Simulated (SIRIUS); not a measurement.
TaRu:

```xyz
2
Lattice="1.6541 -2.3416 0.0000 1.6541 2.3416 0.0000 0.0000 0.0000 4.1624" Properties=species:S:1:pos:R:3 pbc="T T T"
Ta    1.6541    0.0000    2.0812
Ru    0.0000    0.0000    0.0000
```

The cell comes from a database or a generator and needn't be the stable form of this composition.

* Program: SIRIUS 7.12.0
* Task: single point
* Functional: PBEsol
* Potentials or basis: PseudoDojo 0.4.1 PBEsol standard (scalar relativistic)
* Cutoff: 1152 eV
* Density cutoff: 4606 eV
* k mesh: 10 × 10 × 7
* Occupations: fermi-dirac, width 0.05 eV
* Spin: no spin polarisation

On this cell: pressure -8.6 GPa; largest force under 0.003 eV/Å; band gap on the k mesh none (metal or under the smearing width).

The same run follows on a disturbed copy (atoms moved at random, drawn with an rms of 0.05 Å):

```
Ta Ru
1.0
     1.65412   -2.34161    0.00000
     1.65412    2.34161    0.00000
     0.00000    0.00000    4.16242
Ta Ru
1 1
Direct
  0.50828 0.50940 0.49595
  0.01043 0.97788 0.98616
```

**Question.** What changes?

**Answer.** The energy (extrapolated to zero smearing) moves by +12.0 meV/atom; pressure -8.2 GPa; largest force 0.510 eV/Å; band gap on the k mesh none (metal or under the smearing width).

Forces on the atoms (eV/Å):
```
Ta  -0.202 -0.286 -0.371
Ru   0.202  0.286  0.371
```

Stress tensor (GPa, compression positive):
```
-7.29 -0.09  0.22
-0.09 -9.61  0.22
 0.22  0.22 -7.59
```

Time and hardware: of two timed runs behind this (PBEsol single point; inputs of 2 atoms), the shorter took 3.8 min of wall time and the longer 5.3 min, on one thread of AMD EPYC 7R43 (Zen 3) or Intel Xeon Platinum 8259CL (Skylake/Cascade Lake). The hosts were shared, so the times are rough.
